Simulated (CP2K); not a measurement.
Wanted: the native input for a CP2K 2026.2 run.

```yaml
Task: band structure
Functional: r2SCAN
Potentials_or_basis: POTENTIAL_UZH In GTH-SCAN-q13, P GTH-SCAN-q5; TZVP-MOLOPT-SCAN-GTH basis
Density_cutoff: 9184 eV
k_mesh: 7 × 7 × 4
Occupations: fermi-dirac, width 0.1 eV
Spin: no spin polarisation
SCF_solver: diagonalisation with k points
Quickstep_method: GPW
EPS_DEFAULT: 1.0E-9
EPS_SCF: 1.0E-6
MAX_SCF: 100
SCF_GUESS: ATOMIC
k_points_reduced_by_the_point_group: yes
Mesh_centred_on_Gamma: yes
CHOLESKY: OFF
EPS_EIGVAL: 1.0E-7
MIXING_METHOD: BROYDEN_MIXING
MIXING_ALPHA: 0.4
NBUFFER: 8
NGRIDS: 4
Basis_sets: In TZVP-MOLOPT-SCAN-GTH-q13, P TZVP-MOLOPT-SCAN-GTH-q5
Potentials: In GTH-SCAN-q13 of POTENTIAL_UZH, P GTH-SCAN-q5 of POTENTIAL_UZH
ADDED_MOS: "[14]"
Points_a_segment_of_the_path_NPOINTS: 6
Bands_added_on_the_path: 6
MPI_ranks: 2
REL_CUTOFF_Ry: 60 Ry
MIXING_BETA_1/bohr: 1.5 1/bohr
CUTOFF_of_the_grids: 675 Ry
```

InP:

```
In P
1.0
     4.16811    0.00000    0.00000
    -2.08406    3.60969    0.00000
     0.00000    0.00000    6.83999
In P
2 2
Direct
  0.33333 0.66667 0.00020
  0.66667 0.33333 0.50020
  0.33333 0.66667 0.37480
  0.66667 0.33333 0.87480
```

Measurements of this composition are mostly on another form, of space group No. 216.

The input as run:

inp_bands.inp

```
&GLOBAL
  PROJECT inp_bands
  RUN_TYPE ENERGY_FORCE
  PRINT_LEVEL LOW
&END GLOBAL
&FORCE_EVAL
  METHOD QS
  STRESS_TENSOR ANALYTICAL
  &DFT
    BASIS_SET_FILE_NAME BASIS_MOLOPT_UZH
    POTENTIAL_FILE_NAME POTENTIAL_UZH
    &MGRID
      CUTOFF 675
      REL_CUTOFF 60
      NGRIDS 4
    &END MGRID
    &QS
      METHOD GPW
      EPS_DEFAULT 1.0E-9
    &END QS
    &KPOINTS
      SCHEME MONKHORST-PACK 7 7 4
      GAMMA_CENTERED T
      SYMMETRY T
      SYMMETRY_BACKEND SPGLIB
    &END KPOINTS
    &SCF
      SCF_GUESS ATOMIC
      EPS_SCF 1.0E-6
      MAX_SCF 100
      ADDED_MOS 14
      CHOLESKY OFF
      EPS_EIGVAL 1.0E-7
      &DIAGONALIZATION ON
        ALGORITHM STANDARD
      &END DIAGONALIZATION
      &MIXING ON
        METHOD BROYDEN_MIXING
        ALPHA 0.4
        BETA 1.5
        NBUFFER 8
      &END MIXING
      &SMEAR ON
        METHOD FERMI_DIRAC
        ELECTRONIC_TEMPERATURE 1160.45
      &END SMEAR
    &END SCF
    &XC
      &XC_FUNCTIONAL
        &MGGA_X_R2SCAN
        &END MGGA_X_R2SCAN
        &MGGA_C_R2SCAN
        &END MGGA_C_R2SCAN
      &END XC_FUNCTIONAL
    &END XC
    &PRINT
      &KPOINTS ON
      &END KPOINTS
      &MULLIKEN ON
      &END MULLIKEN
      &MO ON
        ENERGIES T
        OCCUPATION_NUMBERS T
        &EACH
          QS_SCF 0
        &END EACH
        ADD_LAST NUMERIC
      &END MO
      &BAND_STRUCTURE
        FILE_NAME bands.bs
        ADDED_MOS 6
        &KPOINT_SET
          UNITS B_VECTOR
          NPOINTS 6
          SPECIAL_POINT GAMMA 0.00000000 0.00000000 0.00000000
          SPECIAL_POINT M 0.50000000 0.00000000 0.00000000
          SPECIAL_POINT K 0.33333333 0.33333333 0.00000000
          SPECIAL_POINT GAMMA 0.00000000 0.00000000 0.00000000
          SPECIAL_POINT A 0.00000000 0.00000000 0.50000000
          SPECIAL_POINT L 0.50000000 0.00000000 0.50000000
          SPECIAL_POINT H 0.33333333 0.33333333 0.50000000
          SPECIAL_POINT A 0.00000000 0.00000000 0.50000000
        &END KPOINT_SET
        &KPOINT_SET
          UNITS B_VECTOR
          NPOINTS 6
          SPECIAL_POINT L 0.50000000 0.00000000 0.50000000
          SPECIAL_POINT M 0.50000000 0.00000000 0.00000000
        &END KPOINT_SET
        &KPOINT_SET
          UNITS B_VECTOR
          NPOINTS 6
          SPECIAL_POINT K 0.33333333 0.33333333 0.00000000
          SPECIAL_POINT H 0.33333333 0.33333333 0.50000000
        &END KPOINT_SET
      &END BAND_STRUCTURE
    &END PRINT
  &END DFT
  &SUBSYS
    &CELL
      ABC 4.1681106533 4.1681106532 6.8399900700
      ALPHA_BETA_GAMMA 90.0000000000 90.0000000000 119.9999999997
      PERIODIC XYZ
    &END CELL
    &COORD
      SCALED
      In  0.3333333333 0.6666666667 0.0001962500
      In  0.6666666667 0.3333333333 0.5001962500
      P   0.3333333333 0.6666666667 0.3748047500
      P   0.6666666667 0.3333333333 0.8748047500
    &END COORD
    &KIND In
      BASIS_SET TZVP-MOLOPT-SCAN-GTH-q13
      POTENTIAL GTH-SCAN-q13
    &END KIND
    &KIND P
      BASIS_SET TZVP-MOLOPT-SCAN-GTH-q5
      POTENTIAL GTH-SCAN-q5
    &END KIND
    &PRINT
      &ATOMIC_COORDINATES ON
      &END ATOMIC_COORDINATES
      &CELL ON
      &END CELL
    &END PRINT
  &END SUBSYS
  &PRINT
    &FORCES ON
    &END FORCES
    &STRESS_TENSOR ON
    &END STRESS_TENSOR
  &END PRINT
&END FORCE_EVAL
```

Potentials or basis: POTENTIAL_UZH In GTH-SCAN-q13, P GTH-SCAN-q5; TZVP-MOLOPT-SCAN-GTH basis.

Command:

```bash
$ OMP_NUM_THREADS=1 mpirun -n 2 cp2k.psmp -i inp_bands.inp -o inp_bands.out
```

It gave:

| Property | Result |
| --- | --- |
| Pressure | 0.2 GPa |
| Band gap along the path | 1.02 eV, direct |
| Mulliken charges | In +0.84; P -0.84 e |

Caveat: Mulliken charges move with the basis; spin-orbit coupling is left out, which moves the levels of the heavy elements; the basis of atomic orbitals isn't converged, which shifts pressures, moduli and gaps.

Run time: 110 s on 2 MPI ranks on Arm Neoverse V1, with other jobs on the host.
